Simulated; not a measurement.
The system is TaP.

```
Ta P
1.0
    -1.66250    1.66250    5.70070
     1.66250   -1.66250    5.70070
     1.66250    1.66250   -5.70070
Ta P
2 2
Direct
  0.74958 0.74958 0.00000
  0.49958 0.99958 0.50000
  0.16642 0.16642 0.00000
  0.91642 0.41642 0.50000
```

The cell is a database's computed one.

```yaml
Program: an electronic-structure code
Task: relaxation of cell and atoms
Functional: BLYP
Potentials_or_basis: built-in PAW
Cutoff: "420 eV (not typed: the program's choice for these potentials)"
k_mesh: 11 × 11 × 11
Occupations: fermi-dirac, width 0.05 eV
Spin: no spin polarisation
```

At the start: volume 15.76 Å³/atom.

Problem. How do energy, volume and symmetry change on relaxing?

Solution. It ends after 6 steps and the volume is 16.59 Å³/atom (+5.3 %); space group I4_1md (No. 109, to 0.05 Å).

Step by step:
```
step  energy change (eV)  largest force (eV/Å)  volume (Å³)
   1              0.0000                0.0045        63.02
   2             -0.0626                0.0702        68.57
   3             -0.1022                0.0261        66.57
   4             -0.1031                0.0031        66.36
   5             -0.1032                0.0018        66.38
   6             -0.1043                0.0018        66.38
```

Final structure:
```
CELL_PARAMETERS angstrom
-1.68810 1.68810 5.82321
1.68810 -1.68810 5.82321
1.68810 1.68810 -5.82321
ATOMIC_POSITIONS crystal
Ta 0.74973 0.74973 0.00000
Ta 0.49973 0.99973 0.50000
P 0.16627 0.16627 0.00000
P 0.91627 0.41627 0.50000
```

Caveat: the plane-wave basis is chosen anew once the cell has moved, so the energies of steps on either side of that aren't comparable; the PAW data sets come from PBE, with cores solved anew for the run's functional, which leaves a small shift of forces and pressure.

Cost: a run of the BLYP cell relaxation behind this (4 atoms in its input) took 1.7 min of wall time on one thread of Intel Xeon at 2.3 GHz, with a peak memory of 0.52 GiB. Command: `dft run input.yaml --threads 1 --pin off --max-ram 3584MiB --backend cpu --events-out ev --progress --plain --runs-dir out`. The host was shared, so the time is rough. The program was a development build.
